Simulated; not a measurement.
A crystal relaxed with r2SCAN+rVV10 in a PAW code has space group P2_1/m (No. 11) and a = 4.489 Å, b = 5.311 Å, c = 6.275 Å, β = 105.5°.

```
atom  site       x       y       z
  Pb    2e  0.6486  0.2500  0.2766
  Xx    2e  0.0868  0.7500  0.1728
   O    2e  0.7350  0.7500  0.1350
   O    4f  0.1984  0.5228  0.3256
```

With r2SCAN the gap is 3.83 eV and direct, at Y₂. With HSE06 the gap is 4.52 eV and direct, at Y₂. Meshes: r2SCAN 6×6×4, HSE06 4×4×4. r2SCAN's ε∞ is 4.2, 4.1 and 4.3 along x, y and z.

Question: Which element is Xx?
A. Te
B. S
C. Se

Answer: B. Xx is S: a 10-atom cell of PbSO3 started from a crystallographic database. Pb is surrounded by 9 O at 2.57–2.86 Å; S is surrounded by 3 O at 1.53–1.54 Å; O is surrounded by 1 S at 1.53 Å and 3 Pb at 2.69–2.86 Å; O is surrounded by 1 S at 1.54 Å and 3 Pb at 2.57–2.81 Å.

No spin polarisation and no zero-point or thermal motion.

Spin-orbit coupling is left out, which matters wherever the heavy atoms make up the band edges.

The meshes of the hybrids are coarse, so their gaps aren't converged to the digits shown.

For a response run the program warns that the ground state's bands aren't all converged, so ε∞ carries an extra error.

Run times: 7 timed runs behind this (inputs of 10 atoms) needed 14 s to 3.4 min of wall time each (median 76 s), on 2 threads of AMD EPYC 7R13 (Zen 3), plus one NVIDIA H100 GPU for 3 of the runs. The hosts were shared with other jobs. The program was a development build.
